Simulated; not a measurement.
Runs of the program on Bi2Pd (Urvantsevite). Symmetry: I4/mmm, No. 139, tetragonal system. Conventional cell: a = 3.362 Å, b = 3.362 Å, c = 12.983 Å, α = 90.00°, β = 90.00°, γ = 90.00°. Bi (site symmetry 4mm) is surrounded by 4 Pd at 2.97 Å and 4 Bi at 3.36 Å. Pd (site symmetry 4/mmm) has 8 Bi at 2.97 Å and 4 Pd at 3.36 Å as nearest neighbours.

```tsv
task	level	cell	smearing	gap on the mesh (eV)	pressure (GPa)	relaxed volume (Å³/atom)	largest force (eV/Å)
single point	PBE	as given	gaussian 0.014 eV	none	3.0	-	0.10
single point	PBE	as given	gaussian 0.022 eV	none	3.0	-	0.10
single point	PBE	as given	gaussian 0.018 eV	none	3.0	-	0.10
single point	PBE	as given	gaussian 0.016 eV	none	3.0	-	0.10
relaxation of cell and atoms	PBEsol+D4	relaxed	fermi-dirac 0.05 eV	-	0.0	23.39	-
single point	PBE	as given	gaussian 0.024 eV	none	3.0	-	0.10
relaxation of cell and atoms	revPBE+D3(BJ)	relaxed	fermi-dirac 0.05 eV	none	0.0	(a)	-
single point	PBE	as given	gaussian 0.026 eV	none	3.0	-	0.10
```

Alike in all rows: potentials or basis built-in PAW; no spin polarisation; k mesh 11 × 11 × 11; cutoff (eV) 420.

**Question.** Estimate the missing entries.

**Answer.** (a) 23.42.

Caveats: spin-orbit coupling is left out, which moves the levels of the heavy elements; the plane-wave basis is chosen anew once the cell has moved, so the energies of steps on either side of that aren't comparable (some runs); the PAW data sets come from PBE, with cores solved anew for the run's functional, which leaves a small shift of forces and pressure (some runs); pairwise dispersion overbinds metals, which lowers pressure and volume (some runs).

A k mesh can miss the band edges, and the runs leave out spin-orbit coupling on Bi, Pd.

A gap of «none» marks a metal or a gap under the smearing width.

Wall times with 3 atoms in the input: PBE single point (6 runs), 3.8 to 5.9 s each; PBEsol+D4 cell relaxation, 29 s; revPBE+D3(BJ) cell relaxation, 37 s. They ran on 2 threads of Intel Xeon Platinum 8488C (Sapphire Rapids). Launch command: `dft run input.yaml --threads 2 --pin off --max-ram 5632MiB --backend cpu --events-out ev --progress --plain --runs-dir out`. The times give a sense of scale, and aren't a controlled comparison. The hosts were shared with other jobs. The program was a development build.
